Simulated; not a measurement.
SnS under strain

Level of theory: DFT PBEsol, scalar-relativistic, plane waves, PAW. (420 eV cutoff, 10×4×10 k-mesh, Gaussian smearing of 0.10 eV, no spin polarisation)

Starting point, cell and atoms relaxed:

```
CELL_PARAMETERS angstrom
4.03819 0.00000 0.00000
0.00000 11.30612 0.00000
0.00000 0.00000 4.03937
ATOMIC_POSITIONS crystal
Sn 0.50000 0.62332 0.75000
Sn 0.00000 0.87668 0.25000
Sn 0.00000 0.12332 0.75000
Sn 0.50000 0.37668 0.25000
S 0.50000 0.85221 0.75000
S 0.00000 0.64779 0.25000
S 0.00000 0.35221 0.75000
S 0.50000 0.14779 0.25000
```

Deformation: all cell vectors scaled alike, the atoms relaxed, all within the symmetry that the strain leaves. Energies are extrapolated to zero smearing. Gaps are Kohn–Sham gaps over the whole zone.

Task: Give the structure at +2.0 %.

Result:
```
CELL_PARAMETERS angstrom
4.11895 0.00000 0.00000
0.00000 11.53225 0.00000
0.00000 0.00000 4.12016
ATOMIC_POSITIONS crystal
Sn 0.50000 0.62730 0.75000
Sn 0.00000 0.87270 0.25000
Sn 0.00000 0.12730 0.75000
Sn 0.50000 0.37270 0.25000
S 0.50000 0.85105 0.75000
S 0.00000 0.64895 0.25000
S 0.00000 0.35105 0.75000
S 0.50000 0.14895 0.25000
```
Space group Cmcm (63), 10.9 meV/atom over the relaxed crystal.

This form isn't the usual stable structure of the compound.

Cost: 6 of the runs behind this (inputs of 8 atoms) took 52 s to 4.2 min of wall time each (median 2.3 min), on one thread of Intel Xeon Platinum 8488C (Sapphire Rapids). Among them: PBEsol single point, 52 s; PBEsol relaxation (3 runs), 2.4 to 4.2 min each. The times give a sense of scale, and aren't a controlled comparison. The hosts were shared with other jobs. The program was a development build.
